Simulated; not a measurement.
Where the states of AgNO$_{3}$ lie

```cif
data_structure
_symmetry_space_group_name_H-M 'R3m:H'
_symmetry_Int_Tables_number 160
_cell_length_a 5.1960
_cell_length_b 5.1960
_cell_length_c 8.4900
_cell_angle_alpha 90.000
_cell_angle_beta 90.000
_cell_angle_gamma 120.000
_cell_volume 198.51
loop_
_atom_site_label
_atom_site_type_symbol
_atom_site_symmetry_multiplicity
_atom_site_Wyckoff_symbol
_atom_site_fract_x
_atom_site_fract_y
_atom_site_fract_z
_atom_site_occupancy
Ag1 Ag 3 a 0.00000 0.00000 0.00000 1
N1 N 3 a 0.33333 0.66667 0.09357 1
O1 O 9 b 0.46673 0.53327 0.09057 1
```

The runs use the primitive cell with vectors (2.598, 1.500, 2.830), (-2.598, 1.500, 2.830), (0.000, -3.000, 2.830) Å, to which the k mesh refers.

The geometry is COD entry 2105347, unchecked; take it as a test cell.

Level of theory: DFT, r2SCAN, all-electron LAPW, scalar-relativistic.

Numerical set-up: a Γ-centred 5×5×5 k mesh, Fermi–Dirac smearing of 0.02 eV, basis error target 1 meV/atom, no spin polarisation.

Where is the centre of the filled Ag 4d states between -13 eV and the top of the filled states?

-1.49 eV from the valence-band top.

Tabulate the density of states.

States per eV and cell, averaged over 0.6 eV, from -10.7 to 5.9 eV, with energies (bin centres) from the valence-band top; empty bins are left out. The partial columns, the largest 4 alone, are projections on Löwdin-orthogonalised atomic shells (those that the program's projection atoms carry: the occupied ones and, for some elements, an empty d or f shell; other empty shells have no column), summed over atoms of an element. Weights on diffuse s and p shells depend on that basis and aren't pure angular character.
```json
{"E (eV)": "-10.5", "total": "1.98", "O 2p": "0.76", "Ag 4d": "0.01", "N 2p": "0.03", "O 2s": "0.91"}
{"E (eV)": "-9.9", "total": "1.36", "O 2p": "0.51", "Ag 4d": "0.01", "N 2p": "0.01", "O 2s": "0.68"}
{"E (eV)": "-9.3", "total": "3.33", "O 2p": "1.39", "Ag 4d": "0.01", "N 2p": "1.81", "O 2s": "0.06"}
{"E (eV)": "-8.7", "total": "1.99", "O 2p": "1.13", "Ag 4d": "0.03", "N 2p": "0.25", "O 2s": "0.52"}
{"E (eV)": "-8.1", "total": "4.68", "O 2p": "2.61", "Ag 4d": "0.05", "N 2p": "0.58", "O 2s": "1.34"}
{"E (eV)": "-3.9", "total": "2.26", "O 2p": "1.87", "Ag 4d": "0.17", "N 2p": "0.00", "O 2s": "0.01"}
{"E (eV)": "-3.3", "total": "4.41", "O 2p": "3.59", "Ag 4d": "0.71", "N 2p": "0.00", "O 2s": "0.01"}
{"E (eV)": "-2.7", "total": "5.82", "O 2p": "4.97", "Ag 4d": "0.76", "N 2p": "0.01", "O 2s": "0.01"}
{"E (eV)": "-2.1", "total": "2.85", "O 2p": "1.30", "Ag 4d": "1.53", "N 2p": "0.00", "O 2s": "0.01"}
{"E (eV)": "-1.5", "total": "8.84", "O 2p": "0.63", "Ag 4d": "8.11", "N 2p": "0.02", "O 2s": "0.05"}
{"E (eV)": "-0.9", "total": "5.82", "O 2p": "1.39", "Ag 4d": "4.37", "N 2p": "0.01", "O 2s": "0.02"}
{"E (eV)": "-0.3", "total": "3.33", "O 2p": "2.44", "Ag 4d": "0.87", "N 2p": "0.00", "O 2s": "0.00"}
{"E (eV)": "2.7", "total": "0.24", "O 2p": "0.05", "Ag 4d": "0.00", "N 2p": "0.04", "O 2s": "0.01"}
{"E (eV)": "3.3", "total": "0.90", "O 2p": "0.26", "Ag 4d": "0.01", "N 2p": "0.17", "O 2s": "0.04"}
{"E (eV)": "3.9", "total": "1.98", "O 2p": "0.82", "Ag 4d": "0.01", "N 2p": "0.51", "O 2s": "0.03"}
{"E (eV)": "4.5", "total": "0.81", "O 2p": "0.38", "Ag 4d": "0.00", "N 2p": "0.24", "O 2s": "0.01"}
{"E (eV)": "5.1", "total": "2.28", "O 2p": "0.55", "Ag 4d": "0.01", "N 2p": "0.23", "O 2s": "0.04"}
{"E (eV)": "5.7", "total": "0.46", "O 2p": "0.09", "Ag 4d": "0.00", "N 2p": "0.03", "O 2s": "0.00"}
```

Run time: the run behind this (5 atoms in its input) took 6.2 min of wall time on 2 threads (processor not recorded). Command: `dft run input.yaml --threads 2 --pin off --max-ram 5120MiB --backend cpu --events-out ev --progress --plain --runs-dir out`. The program was a development build.
